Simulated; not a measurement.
How far is PAW off for MgO?

```yaml
crystal:
  lattice:
    - [0.00000, 2.13515, 2.13515]
    - [2.13515, 0.00000, 2.13515]
    - [2.13515, 2.13515, 0.00000]
  atoms:
    - { symbol: Mg, position: [0.00000, 0.00000, 0.00000] }
    - { symbol: O, position: [0.50000, 0.50000, 0.50000] }
```

Atoms are numbered in the order listed.

Structure: COD 9006462, as refined from experiment and not relaxed. It was measured hot, at 1305 K.

Methods: DFT, PBE, PAW with the program's default frozen-core files, scalar-relativistic; DFT, PBE, all-electron PAW with datasets made for the crystal, scalar-relativistic; DFT, PBE, all-electron LAPW, scalar-relativistic.

For PAW: a Γ-centred 11×11×11 k mesh, Fermi–Dirac smearing of 0.01 eV, cutoff 420 eV, no spin polarisation. The crystal-made all-electron datasets (AE datasets) take a cutoff of 320 eV at this cell. LAPW targets a basis error of 1 meV/atom. The runs share mesh, smearing and spin set-up. Plane-wave (PAW) pressures include the program's estimate of the Pulay term.

Stress and pressure are positive in compression.

Levels count from the top of the valence band.

```json
{"quantity": "pressure (GPa)", "PAW": "-1.69", "AE datasets": "-1.63", "LAPW": "-1.63"}
{"quantity": "band gap (eV)", "PAW": "4.353", "AE datasets": "4.348", "LAPW": "4.348"}
{"quantity": "highest filled level at U (eV)", "PAW": "-1.083", "AE datasets": "-1.083", "LAPW": "-1.083"}
{"quantity": "lowest empty level at U (eV)", "PAW": "9.902", "AE datasets": "9.894", "LAPW": "9.894"}
{"quantity": "highest filled level at Γ (eV)", "PAW": "0.000", "AE datasets": "0.000", "LAPW": "0.000"}
{"quantity": "lowest empty level at Γ (eV)", "PAW": "4.353", "AE datasets": "4.348", "LAPW": "4.348"}
{"quantity": "highest filled level at L (eV)", "PAW": "-0.608", "AE datasets": "-0.607", "LAPW": "-0.607"}
{"quantity": "lowest empty level at L (eV)", "PAW": "7.659", "AE datasets": "7.649", "LAPW": "7.649"}
```

PAW's pressure differs from the LAPW value by -0.06 GPa.

Time and hardware: 3 timed runs behind this (inputs of 2 atoms) took 7 to 9.8 s of wall time each, on one thread (processor not recorded). The program was a development build.
